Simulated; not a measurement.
An input (plane waves, PAW) for LaOF that has something wrong with it:

```yaml
crystal:
  lattice:
    - [2.024288447487, 1.168723480091, 6.740645335597]
    - [-2.024288447487, 1.168723480091, 6.740645335597]
    - [0.0, -2.337446960132, 6.740645335606]
  atoms:
    - { symbol: La, position: [0.2418525457, 0.2418525457, 0.2418525457] }
    - { symbol: La, position: [0.7581474543, 0.7581474543, 0.7581474543] }
    - { symbol: O, position: [0.12280516, 0.12280516, 0.12280516] }
    - { symbol: O, position: [0.87719484, 0.87719484, 0.87719484] }
    - { symbol: F, position: [0.3706377657, 0.3706377657, 0.3706377657] }
    - { symbol: F, position: [0.6293622343, 0.6293622343, 0.6293622343] }
basis:
  ecutwfc: 500
  ecutrho_ratio: 4
kpoints:
  mp_grid: { grid: [8, 8, 8] }
hamiltonian:
  xc: r2scan
scf:
  occupations: { method: gaussian, width: 0.05 }
  max_iter: 80
output:
  forces: true
  stress: true
total_charge: 0.5
```

Launched as:
```sh
dft run input.yaml --threads 4 --pin off --max-ram 8192MiB --backend cpu --events-out ev --progress --plain --runs-dir out
```

Q: What is wrong with it?

A: A charge that the system can't hold. Against the sound input: total_charge: 0.5 (the cap on iterations is only a precaution).

What the program printed:

```
SCF iter   1: F=—  HF=-15303.901215 eV  |F-HF|=—  |Δ(HF+E_count)|=         —  Δρ=3.37e-2  dr2=9.84e-1  dr2_τ=2.22e-1
SCF iter   2: F=—  HF=-15304.259499 eV  |F-HF|=—  |Δ(HF+E_count)|=   3.58e-1  Δρ=5.57e-2  dr2=2.02e0  dr2_τ=1.51e-1
SCF iter   3: F=—  HF=-15303.801283 eV  |F-HF|=—  |Δ(HF+E_count)|=   4.58e-1  Δρ=1.49e-2  dr2=1.17e-1  dr2_τ=1.00e-2
SCF iter   4: F=—  HF=-15303.782256 eV  |F-HF|=—  |Δ(HF+E_count)|=   1.90e-2  Δρ=5.82e-3  dr2=3.17e-2  dr2_τ=1.31e-3
SCF iter   5: F=—  HF=-15303.774018 eV  |F-HF|=—  |Δ(HF+E_count)|=   8.24e-3  Δρ=2.35e-3  dr2=4.99e-3  dr2_τ=1.75e-4
SCF iter   6: F=—  HF=-15303.772940 eV  |F-HF|=—  |Δ(HF+E_count)|=   1.08e-3  Δρ=1.11e-3  dr2=1.23e-3  dr2_τ=2.92e-5
SCF iter   7: F=—  HF=-15303.772604 eV  |F-HF|=—  |Δ(HF+E_count)|=   3.36e-4  Δρ=1.62e-4  dr2=2.78e-5  dr2_τ=1.06e-6
SCF iter   8: F=—  HF=-15303.772598 eV  |F-HF|=—  |Δ(HF+E_count)|=   5.75e-6  Δρ=3.63e-5  dr2=1.02e-6  dr2_τ=7.62e-8
SCF iter   9: F=-15303.772599 eV  HF=-15303.772599 eV  |F-HF|=9.01e-9  |Δ(HF+E_count)|=   4.97e-7  Δρ=9.90e-6  dr2=5.78e-8  dr2_τ=6.01e-9
```

```
SCF 1 converged in 9 iterations: F = -15303.772599 eV  dr2 = 5.78e-8
SCF converged after 9 iterations
Free energy (F): -15303.772599 eV
E sigma→0 (E₀):  -15303.770112 eV
Entropy (-TS):   -0.004974 eV (-0.829 meV/atom)
Fermi energy:    7.195640 eV
--- Forces (eV/Å), atoms counted from 1 ---
  atom   1  La     0.00000000     0.00000000     1.17620531
  atom   2  La     0.00000000     0.00000000    -1.17620531
  atom   3  O      0.00000000     0.00000000     0.27662366
  atom   4  O      0.00000000     0.00000000    -0.27662366
  atom   5  F      0.00000000     0.00000000     0.21443161
  atom   6  F      0.00000000     0.00000000    -0.21443161
--- Stress (GPa, compression-positive) ---
        4.898015       0.000000       0.000000
        0.000000       4.898015       0.000000
        0.000000       0.000000       5.325486
  P = ⅓ Tr σ = 5.0405 GPa (50.405 kbar)
```

The run converged all the same; its pressure of 5 GPa shows the fault against the sound run's. The net charge is balanced by a uniform background. It ran for 20 s on 4 threads of AMD EPYC 7571, with other jobs on the host, peak memory 0.75 GiB. The run before the change (r²SCAN, 500 eV, 8×8×8 mesh) gave:

```tsv
run	P (GPa)	gap on the mesh (eV)	cell moment (μB)	largest force component (eV/Å)
sound	0.0	4.75	–	0.006
spoiled	5.0	5.20	–	1.176
```

The chain of runs began from a cell as deposited in COD, expanded in volume.

Of that run: Semilocal functionals underestimate band gaps, commonly by a third or more.
